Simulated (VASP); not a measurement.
Runs of VASP 6.6.1 on TaS2. Symmetry: P6_3/mmc, No. 194, hexagonal system. The conventional cell has a = 3.339 Å, b = 3.339 Å, c = 12.551 Å, α = 90.00°, β = 90.00°, γ = 120.00°. Around Ta (site symmetry -6m2) lie 6 S at 2.47 Å. S (site symmetry 3m) has 3 Ta at 2.47 Å as nearest neighbours. The cell is a database's computed one.

```tsv
task	level	cell	cutoff (eV)	smearing	gap on the mesh (eV)	pressure (GPa)	relaxed volume (Å³/atom)
single point	PBE	as given	520	gaussian 0.014 eV	none	1.4	-
relaxation of cell and atoms	PBE+TS	relaxed	600	fermi-dirac 0.05 eV	none	0.0	18.47
relaxation of cell and atoms	PBE+rVV10	relaxed	600	fermi-dirac 0.05 eV	none	0.0	19.60
relaxation of cell and atoms	PBEsol+D3(BJ)	relaxed	600	fermi-dirac 0.05 eV	none	0.0	(b)
relaxation of cell and atoms	PBEsol+D3	relaxed	600	fermi-dirac 0.05 eV	none	0.0	(a)
```

Alike in all rows: potentials or basis VASP PAW PBE potentials, release 64 (Ta_pv, S); no spin polarisation; k mesh 9 × 9 × 3.

Question: Fill in the values left out.

Answer: (a) 17.75; (b) 17.25.

Caveats: the PAW data sets were made with another functional, which shifts forces and pressure a little (some runs); this functional lacks dispersion, which binds the layers, so the pressure and a relaxed spacing across them are unreliable (some runs); atom-pairwise D2, TS and ULG terms overbind metals (some runs).

A k mesh can miss the band edges, and the runs leave out spin-orbit coupling on Ta.

A gap of «none» marks a metal or a gap under the smearing width.

Timing: 5 timed runs behind this (inputs of 6 atoms) took 88 s to 26 min of wall time each (median 11 min), on one MPI rank of Intel Xeon Platinum 8559C (Emerald Rapids). Of these: PBE single point, 88 s; PBEsol+D3(BJ) cell relaxation, 10 min; PBEsol+D3 cell relaxation, 11 min. Launch command: `mpirun -np 1 vasp_std > vasp.out`. This isn't a like-for-like benchmark. The hosts were shared with other jobs, which can slow a run.
